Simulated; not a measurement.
Crystal: LuN.

```
CELL_PARAMETERS angstrom
0.00000 2.38300 2.38300
2.38300 0.00000 2.38300
2.38300 2.38300 0.00000
ATOMIC_POSITIONS crystal
Lu 0.00000 0.00000 0.00000
N 0.50000 0.50000 0.50000
```

A run of the program on this cell left the log below. Logs are shortened: lines on timing, memory, paths and dates and some standing lists are left out, and cuts for length are marked.

```text
Warning: RAYON_NUM_THREADS=1 ignored (pool sized by the plan → 1); use --threads N
hamiltonian.pseudopotentials.datasets: crystal makes datasets for this crystal and solves the spheres of its atoms anew in each pass: cutoff 360.0 eV, the density's 1440.0 eV; for an error of 0.50 meV an atom under PBE, 1.0 meV for the cell; an energy difference from a run of another recipe may be off by several times the error for the cell, under r2SCAN by more, where some 0.1 meV an atom stays at smaller errors; N in spheres of 1.005 Å, 5 of its electrons in bands; Lu in spheres of 1.376 Å, 25 of its electrons in bands
Engine: dft, aarch64-unknown-linux-gnu
Pseudopotentials: kind: all_electron
Pseudopotential: Lu, paw, valence charge 25, recommended cutoff 360 eV (normal), crystal/all_electron/pbe/scalar/gaussian/Lu, Koelling and Harmon's equation, gaussian nucleus
Pseudopotential: N, paw, valence charge 5, recommended cutoff 360 eV (normal), crystal/all_electron/pbe/scalar/gaussian/N, Koelling and Harmon's equation, gaussian nucleus
Functional definition: PBE
  parameter kappa = 0.804
  parameter beta = 0.06672455060314922
  exchange = pbe_x(kappa = kappa, mu = beta*pi^2/3)
  correlation = pbe_c(beta = beta)
Crystal: 2 atoms, lattice volume = 27.065 Å³
Basis set: ecut = 360 eV, 411 PW (Γ), exchange–correlation on 48×48×48 points (8 copies of the dense FFT grid, shifted against one another)
Bands: 19, of which v1, the nominal top of the filled ones, is band 15 counted from 1 (14 counted from 0)
Symmetry: 48 space group operations
Space group: Fm-3m (ITA 225), of the structure as read, at distance tolerance 3.0e-5 Å
k-points: 47 of 1000
Non-local potential: Lu, projectors of the file, l = 0: 2, l = 1: 2, l = 2: 1, l = 3: 2
Non-local potential: N, projectors of the file, l = 0: 1, l = 1: 2
PAW form: soft (Blöchl's): semilocal exchange-correlation on the pseudo side does not see the compensation charge
PAW one-centre angular grid: Lu, 590 points (default); XC on its mesh's 1827 points in the sphere
PAW one-centre angular grid: N, 110 points (default); XC on its mesh's 1959 points in the sphere
Initial density: superposition of atomic densities (neutral atoms: chi_scale 0, normalization atom)
Initial wavefunctions: pseudopotential atomic-orbital guess
Functional: x = pbe(κ = 0.804, μ = 0.2195149727645171), c = pbe(β = 0.06672455060314922)
[... 14 lines left out ...]
  Residual-converged pass: ⟨swp⟩=3.7  Hψ=2281  notcnv=0  max |occ|·‖R‖ = 5.2e-6 eV (tolerance 5.3e-6 eV)  dr2=4.21e-8  dr2_onsite=1.16e-8  max |Δocc| = 1.7e-10
  greatest PAW one-centre occupation: 0.998 electrons in one spin orbital (limit 2), on the Lu atom at site 0 (counted from 0), in its partial waves of l = 0
SCF converged after 10 iterations
Free energy (F): -397736.711478 eV
Harris-Foulkes:  -397736.711478 eV  (|F-HF|=3.15e-8)
Internal energy: -397736.710942 eV  (E = F + TS)
E sigma→0 (E₀):  -397736.711210 eV
Entropy (-TS):   -0.000537 eV (-0.268 meV/atom)
Past the cutoff: the bands carry plane waves up to 1.75 times it, of which those up to 1.5 times it add -0.000377 eV an atom, each by itself; the spheres take 0.000183 eV an atom off the energy for waves past 1.75 times it
By the cutoff:   a pressure is off by up to 0.007 GPa (1.2 times the spheres' own share and the shells' term, over an atom's volume, and 0.004 GPa: a bound that held against runs at twice the plane waves)
Past the cutoffs: a stress includes 0.0024 GPa for waves and charges beyond them, in addition to the slope of what the spheres take
In the spheres:  the bands' charges fall short by 1.4e-6 e at most (sound up to 1e-3)
Fermi energy:    18.052300 eV
--- Per-component energies (eV) ---
  E_band       = 193.814904
  E_kinetic    = 331.843502
  E_local      = -3724.181070  (includes V_loc(G=0)·N_el)
  E_nonlocal   = -1649.925324
  E_hartree    = 1923.289363
  E_xc         = -135.368177
  E_vxc        = -176.162700  (∫ρ·V_xc dr)
  E_paw        = -404634.774064  (= ΣΔE_a)
  E_vpaw       = -13500.325454  (= ΣTr[D̂ρ^β])
  E_ewald      = -4913.574726
  E_smearing   = -0.000537  (= −TS)
  E_closure    = 15065.979554  (closes the sum)
  Σ components = -397736.711478   (vs F -397736.711478, Δ=0.00e0)
  The terms above E_closure are by the made datasets' own strengths, without shells solved beside the bands.
--- Forces (eV/Å), atoms counted from 1 ---
  atom   1  Lu    -0.00000000     0.00000000     0.00000000
  atom   2  N      0.00000000    -0.00000000    -0.00000000
  max |Σ_I F_I| component: 1.09e-29 eV/Å
--- Stress (GPa, compression-positive) ---
       -0.416602      -0.000000      -0.000000
       -0.000000      -0.416602       0.000000
        0.000000      -0.000000      -0.416602
  P = ⅓ Tr σ = -0.4166 GPa (-4.166 kbar)
--- Band table (eV; the first three rows and the last of 47) ---
  k-point 0: bands = ["-36.5244", "-6.9879", "-6.9879", "-6.9879", "4.0762", "14.4542", "14.4542", "14.4542", "14.6351", "14.8107", "14.8107", "14.8107", "18.0975", "18.0975", "18.0975", "21.2757", "21.2757"]
  k-point 1: bands = ["-36.5200", "-7.0750", "-6.9949", "-6.9949", "4.2570", "14.4129", "14.4651", "14.4651", "14.6413", "14.7991", "14.7991", "14.8111", "17.3465", "17.7117", "17.7117", "21.3288", "21.5612"]
  k-point 2: bands = ["-36.5086", "-7.2941", "-7.0131", "-7.0131", "4.7366", "14.2526", "14.5009", "14.5009", "14.6584", "14.7712", "14.7712", "14.8121", "16.0723", "16.9268", "16.9268", "21.5495", "22.3079"]
  k-point 46: bands = ["-36.4634", "-7.5180", "-7.3916", "-7.2827", "5.3631", "14.3909", "14.6220", "14.6875", "14.7460", "14.7511", "14.7657", "14.7959", "15.7183", "15.7743", "16.0026", "21.1978", "23.3821"]
```

Task: Write the input and the command behind it.

Result: Density of states with PBE, no spin polarisation. The files as run (others can give the same):

input.yaml
```yaml
crystal:
  lattice:
    - [0.0, 2.383, 2.383]
    - [2.383, 0.0, 2.383]
    - [2.383, 2.383, 0.0]
  atoms:
    - { symbol: Lu, position: [0.0, 0.0, 0.0] }
    - { symbol: "N", position: [0.5, 0.5, 0.5] }
kpoints:
  mp_grid: { grid: [10, 10, 10] }
scf:
  occupations: { method: fermi_dirac, width: 0.05 }
hamiltonian:
  xc: pbe
  pseudopotentials: { kind: all_electron, datasets: crystal }
output:
  forces: true
  stress: true
  eigenvalues: true
  dos: { projected: false, de: 0.1, e_range: [-10, 6] }
  elf: true
  volumetric_format: npy
```

Potentials or basis: all-electron PAW datasets made for the crystal.
The run is started by
```sh
$ dft run input.yaml --threads 1 --pin off --max-ram 3072MiB --backend cpu --events-out ev --progress --plain --runs-dir out
```

Caveat: the program warned that the printed levels may be off, so bands, gaps and densities of states are rough; the density of states is complete only up to the lowest level of the last band computed.

The run behind this (2 atoms in its input) took 9.2 s on one thread of Arm Neoverse V1, with a peak memory of 0.44 GiB. The host was shared, so the time is rough. The program was a development build.
